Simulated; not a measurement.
## Random displacements in Ta₂N

Computed with an electronic-structure code, DFT PBE, scalar-relativistic, plane waves, PAW. Cutoff 420 eV, Γ-centred 10×10×10 k-points, Gaussian smearing of 0.15 eV. Spin–orbit coupling is left out, which can shift energies with elements as heavy as these. No spin polarisation. Energies are free energies at this smearing, counted from the undisturbed cell; pressure is positive in compression.

The starting cell (relaxed at this level; it needn't be the usual structure):

```
Ta N
1.0
    -1.55057   -2.68567   -4.88189
    -1.55057   -2.68567    4.88189
    -3.10114    5.37133    0.00000
Ta N
8 4
Direct
  0.79421 0.53912 0.83333
  0.79421 0.53912 0.33333
  0.29421 0.03912 0.83333
  0.29421 0.03912 0.33333
  0.20579 0.46088 0.16667
  0.20579 0.46088 0.66667
  0.70579 0.96088 0.16667
  0.70579 0.96088 0.66667
  0.00000 0.00000 0.00000
  0.00000 0.00000 0.50000
  0.50000 0.50000 0.00000
  0.50000 0.50000 0.50000
```

The atoms are displaced (Å, in the unstrained cell):

| atom | ux | uy | uz |
| --- | --- | --- | --- |
| Ta1 | -0.221 | -0.037 | 0.048 |
| Ta2 | 0.087 | -0.080 | 0.179 |
| Ta3 | -0.021 | 0.083 | -0.023 |
| Ta4 | -0.035 | -0.274 | 0.097 |
| Ta5 | 0.095 | 0.104 | -0.023 |
| Ta6 | -0.086 | -0.086 | -0.093 |
| Ta7 | 0.002 | 0.137 | -0.089 |
| Ta8 | -0.118 | 0.054 | 0.070 |
| N9 | 0.119 | 0.003 | -0.010 |
| N10 | -0.020 | -0.106 | 0.070 |
| N11 | 0.181 | 0.091 | -0.212 |
| N12 | 0.016 | 0.110 | -0.014 |

The cell is not strained.

Task: What are the energy change, the stress and the forces?

Result: ΔE = 291.5 meV/atom; stress (xx, yy, zz, yz, xz, xy; compression positive) (16.63, 13.40, 10.71, -4.76, -2.48, 1.76) GPa.
```csv
atom,Fx (eV/Å),Fy,Fz
Ta1,5.07,1.66,-3.00
Ta2,-3.29,1.34,-2.92
Ta3,2.69,-1.95,-1.77
Ta4,0.62,4.32,-2.95
Ta5,-0.68,-1.14,1.32
Ta6,0.96,2.59,2.29
Ta7,0.84,-1.13,1.98
Ta8,2.19,-1.23,-0.06
N9,-3.27,-0.88,2.20
N10,-0.94,1.47,-1.19
N11,-1.60,-2.30,3.64
N12,-2.60,-2.75,0.46
```

Cost: 1 run of about 2.9 core-minutes, on AMD EPYC 9R45 (Zen 5) (shared hosts).